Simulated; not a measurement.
## CsAuSe, settings compared

Input:

```yaml
crystal:
  lattice:
    - [3.54717, 4.269971, 0.0]
    - [3.54717, -4.269971, 0.0]
    - [0.0, 0.0, -6.794328]
  atoms:
    - { symbol: Cs, position: [0.3721, 0.6279, 0.75] }
    - { symbol: Cs, position: [0.6279, 0.3721, 0.25] }
    - { symbol: Au, position: [0.0, 0.0, 0.0] }
    - { symbol: Au, position: [0.0, 0.0, 0.5] }
    - { symbol: Se, position: [0.8036, 0.1964, 0.75] }
    - { symbol: Se, position: [0.1964, 0.8036, 0.25] }
  symmetry: { tolerance: 0.0003 }
kpoints:
  mp_grid: { grid: [4, 4, 3], shift: [0, 0, 0] }
magnetization:
  spin_polarized: false
scf:
  occupations: { method: methfessel_paxton, width: 0.0108 }
hamiltonian:
  pseudopotentials: { kind: paw }
  xc: pbe
basis:
  ecutwfc: 420
output:
  forces: true
  stress: true
  eigenvalues: true
```

Run with:

```bash
dft run input.yaml --threads 1 --pin off --max-ram 2560MiB --backend cpu --events-out ev --progress --plain --runs-dir out
```

Origin of the cell: a database entry, scaled a little.

Output of this run (shortened):

```
SCF iter   1: F=—  HF=-48582.839449 eV  Δρ=7.63e-4  dr2=5.64e-4
SCF iter   2: F=—  HF=-48582.842331 eV  S|Δr|=    0.00e0  Δρ=4.78e-4  dr2=2.38e-4  defer=49
SCF iter   3: F=—  HF=-48582.842649 eV  S|Δr|=    0.00e0  Δρ=1.87e-4  dr2=4.19e-5  defer=21
SCF iter   4: F=—  HF=-48582.842631 eV  S|Δr|=    0.00e0  Δρ=3.31e-5  dr2=2.27e-6  defer=21
SCF iter   5: F=—  HF=-48582.842632 eV  S|Δr|=    0.00e0  Δρ=1.27e-5  dr2=4.33e-7  defer=21
SCF iter   6: F=-48582.842632 eV  HF=-48582.842632 eV  S|Δr|=    0.00e0  Δρ=4.40e-6  dr2=6.10e-8
SCF 1 converged in 6 iterations: F = -48582.842632 eV  dr2 = 6.10e-8
SCF converged after 6 iterations
Stability not checked: this state was not tested for a lower state beside it, because cold or Methfessel-Paxton smearing, or corrected tetrahedra, fill the levels in a way that the test cannot read (fill_not_monotonic; […]
Free energy (F): -48582.842632 eV
Harris-Foulkes:  -48582.842632 eV  (|F-HF|=4.21e-8)
Internal energy: -48582.842632 eV  (E = F + TS)
E sigma→0 (E₀):  -48582.842632 eV
Fermi energy:    8.307876 eV
--- Per-component energies (eV) ---
  E_band       = -1721.551425
  E_kinetic    = 1739.442614
  E_local      = -13634.246670  (includes V_loc(G=0)·N_el)
  E_nonlocal   = -984.183180
  E_hartree    = 6244.925122
  E_xc         = -1016.303417
  E_vxc        = -1003.742325  (∫ρ·V_xc dr)
  E_paw        = -33370.216331  (= ΣΔE_a)
  E_vpaw       = -328.665684  (= ΣTr[D̂ρ^β])
  E_aug_tail   = 0.001644  (compensation charges beyond the density's cutoff)
  E_ewald      = -7562.262414
  E_smearing   = -0.000000  (= −TS)
  Σ components = -48582.842632   (vs F -48582.842632, Δ=0.00e0)
--- Forces (eV/Å), atoms counted from 1 ---
  atom   1  Cs     0.000000     0.029895     0.000000
  atom   2  Cs     0.000000    -0.029895     0.000000
  atom   3  Au     0.000000     0.000000     0.000000
  atom   4  Au     0.000000     0.000000     0.000000
  atom   5  Se     0.000000    -0.966784     0.000000
  atom   6  Se     0.000000     0.966784     0.000000
  max |Σ_I F_I| component: 2.22e-16 eV/Å
--- Stress (GPa, compression-positive) ---
        1.678536       0.000000       0.000000
        0.000000       4.415310       0.000000
        0.000000       0.000000       4.663517
  P = ⅓ Tr σ = 3.5858 GPa (35.858 kbar)
```

The same input was run again with these changes:

1. `scf.eigensolver.kind` default → davidson; `basis.ecutwfc` 420 → "350 eV"; `scf.initial_density.chi_scale` default → 0.3
2. `scf.mixing.preconditioner` default → kerker_dos
3. `hamiltonian.dispersion` default → d4
4. `basis.ecutwfc` 420 → "80 eV"; `scf.max_iter` default → 50

| run | end | SCF iterations | P (GPa) | max force component (eV/Å) | moment (μB) | ΔE(σ→0) (meV/atom) |
| --- | --- | --- | --- | --- | --- | --- |
| base | converged | 6 | 3.59 | 0.967 | – | 0 |
| 1 | converged | 13 | 3.59 | 0.970 | – | 2.25 |
| 2 | converged | 7 | 3.59 | 0.967 | – | 0.00 |
| 3 | converged | 6 | 2.43 | 0.982 | – | – |
| 4 | converged | 10 | 38.81 | 7.415 | – | 234473.68 |

Energies are compared only where functional, datasets, charge and starting cell are the same.

Not properties of the system: run 4 (a cutoff far too low).

Caveats of the base run: no spin-orbit coupling, though heavy elements are present.

Run 1: the cutoff lies below the datasets' advice.
Run 4: the cutoff lies below the datasets' advice; the k mesh is coarse if the cell is a metal.

The base run took 8.7 s on 1 thread of Arm Neoverse V1, on a shared host, peak memory 0.5 GiB, from the program's own first density.
